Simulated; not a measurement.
# LiPt: energy less free atoms and pressure against volume per atom

All results are calculated. Periodic Kohn-Sham DFT of a crystal at fixed atoms; pressure and stress are positive in compression; the energy is the free energy less that of spherical unpolarised free atoms; site moments are those in the method's own spheres, positive along +z.

Cell of the first row (space group P-6m2, No. 187):
```
LiPt
1.0
      2.6723     0.0000     0.0000
     -1.3362     2.3143     0.0000
      0.0000     0.0000     4.1397
Li Pt
1 1
Direct
  0.00000 0.00000 0.50000
  0.66667 0.33333 0.00000
```

Settings of every row: method all-electron LAPW; functional PBEsol; relativity scalar; k mesh 17x17x10; filling fermi-dirac; smearing width 0.03 eV; basis error target 0.5 meV/atom; nucleus gaussian.

Atom start moment: 0 on all atoms.

Limits: no spin-orbit coupling on heavy atoms.

| row | volume per atom (Å³) | energy less free atoms (eV/atom) | pressure (GPa) |
| --- | --- | --- | --- |
| 1 | 12.801 | -5.0278 | 7.717 |
| 2 | 13.073 | -5.0378 | 4.209 |
| 3 | 13.346 | -5.0423 | 1.111 |
| 4 | 13.482 | -5.0426 | -0.301 |
| 5 | 13.618 | -5.0418 | -1.629 |
| 6 | 13.754 | -5.0399 | -2.879 |
| 7 | 13.891 | -5.0369 | -4.053 |
| 8 | 14.163 | ? | ? |
| 9 | 14.435 | -5.016 | -8.079 |

Question: what energy less free atoms and pressure should row 8 give?

Worked fit of energy less free atoms. Take u = (V_r/V)^(2/3) − 1 with V_r = 13.55 Å³ an atom, which is twice the finite (Eulerian) strain; such expansions in the strain, on which the Birch-Murnaghan equation of state is built, carry the rest volume and the bulk modulus. The shown rows have u = 0.03864, 0.02418, 0.01016, 0.00336, -0.00333, -0.00991, -0.01643, -0.0413. Least squares give energy less free atoms = −5.04235 − 0.1232 × u + 12.707 × u² + 5.9 × u³ eV/atom; a parabola predicts inner rows, each left out in turn, worse (root mean square 9.3e-05 against 2.5e-05 eV/atom). All shown rows lie on it to the printed digit. Its lowest point lies at u = 0.0048, or V = 13.45 Å³ an atom, and the curvature there gives the bulk modulus at fixed shape and fractions, B = (4/9)(1 + u)² E″(u)/V = 137 GPa. Letting shape and atoms relax would as a rule lower it, by much in layered, chain or molecular crystals. The withheld row has u = -0.02907, so the fit gives −5.04235 − 0.1232 × (-0.02907) + 12.707 × (-0.02907)² + 5.9 × (-0.02907)³ = -5.0282 eV/atom.

The calculation gave -5.0282 eV/atom. The fit meets it to the printed digit.

Worked fit of pressure. Take u = (V_r/V)^(2/3) − 1 with V_r = 13.55 Å³ an atom, which is twice the finite (Eulerian) strain; such expansions in the strain, on which the Birch-Murnaghan equation of state is built, carry the rest volume and the bulk modulus. The shown rows have u = 0.03864, 0.02418, 0.01016, 0.00336, -0.00333, -0.00991, -0.01643, -0.0413. Least squares give pressure = −0.9759 + 198.105 × u + 664.4 × u² + 777 × u³ GPa; a parabola predicts inner rows, each left out in turn, worse (root mean square 0.013 against 0.0057 GPa). The rows lie off it by 0.001, -0.005, 0.005, 0.002, -0.001, -0.004, 0.002, 0.000 (root mean square 0.0031 GPa). The pressure vanishes at u = 0.0048, or V = 13.45 Å³ an atom, and there the bulk modulus at fixed shape and fractions is B = −V dP/dV = (2/3)(1 + u) dP/du = 137 GPa. Letting shape and atoms relax would as a rule lower it, by much in layered, chain or molecular crystals. The withheld row has u = -0.02907, so the fit gives −0.9759 + 198.105 × (-0.02907) + 664.4 × (-0.02907)² + 777 × (-0.02907)³ = -6.192 GPa.

The calculation gave -6.191 GPa. The fit lies 0.001 GPa (0.0063 % of the column's range) below it, one unit of the last digit.

Timing: 9 timed runs behind this (inputs of 2 atoms) took 79 s to 1.8 min of wall time each (median 85 s), on one thread of various Arm Neoverse and Intel Xeon processors. Launch command: `dft run input.yaml --threads 1 --pin off --max-ram 3072MiB --backend cpu --events-out ev --progress --plain --runs-dir out`. The hosts were shared, and the program was a development build.
